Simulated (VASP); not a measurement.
The system is CrB2.

```
Cr B
1.0
     2.97000    0.00000    0.00000
    -1.48500    2.57210    0.00000
     0.00000    0.00000    3.07000
Cr B
1 2
Direct
  0.00000 0.00000 0.00000
  0.66667 0.33333 0.50000
  0.33333 0.66667 0.50000
```

| Item | Value |
| --- | --- |
| Program | VASP 6.6.1 |
| Task | single point |
| Functional | PBE |
| Potentials or basis | VASP PAW PBE potentials, release 64 (Cr_pv, B) |
| Cutoff | 520 eV |
| k mesh | 10 × 10 × 9 |
| Occupations | fermi-dirac, width 0.05 eV |
| Spin | collinear spin, ferromagnetic start |
| Starting moments | [3.0, 0.0, 0.0] μB |

On this cell: pressure -4.2 GPa; largest force under 0.003 eV/Å; net moment 1.26 μB per cell; site moments Cr +1.28; B -0.02 μB; band gap on the k mesh none (metal or under the smearing width).

The same run follows on a disturbed copy (atoms moved at random, drawn with an rms of 0.05 Å):

```
Cr B
1.0
     2.97000    0.00000    0.00000
    -1.48500    2.57210    0.00000
     0.00000    0.00000    3.07000
Cr B
1 2
Direct
  0.00986 0.02030 0.00282
  0.66741 0.34116 0.48486
  0.33311 0.65366 0.51382
```

Q: What changes?

A: The energy (extrapolated to zero smearing) moves by +22.4 meV/atom; pressure -3.5 GPa; largest force 1.319 eV/Å; net moment 1.23 μB per cell; site moments Cr +1.24; B -0.02 μB; band gap on the k mesh none (metal or under the smearing width).

Forces in eV/Å, atoms in the order of the input:
```
Cr   0.039 -0.552 -0.092
B    0.525 -0.568  0.501
B   -0.564  1.120 -0.410
```

Stress tensor (GPa, compression positive):
```
-0.49 -1.54  0.03
-1.54 -4.45 -0.07
 0.03 -0.07 -5.50
```

Caveats: a cell with one magnetic atom can't hold antiferromagnetic order, which such compounds often take.

Run times: of two timed runs behind this (PBE single point; inputs of 3 atoms), the shorter needed 48 s of wall time and the longer 4.3 min, on one MPI rank of Intel Xeon Platinum 8488C (Sapphire Rapids). Launch command: `mpirun -np 1 vasp_std > vasp.out`. The hosts were shared, so the times are rough.
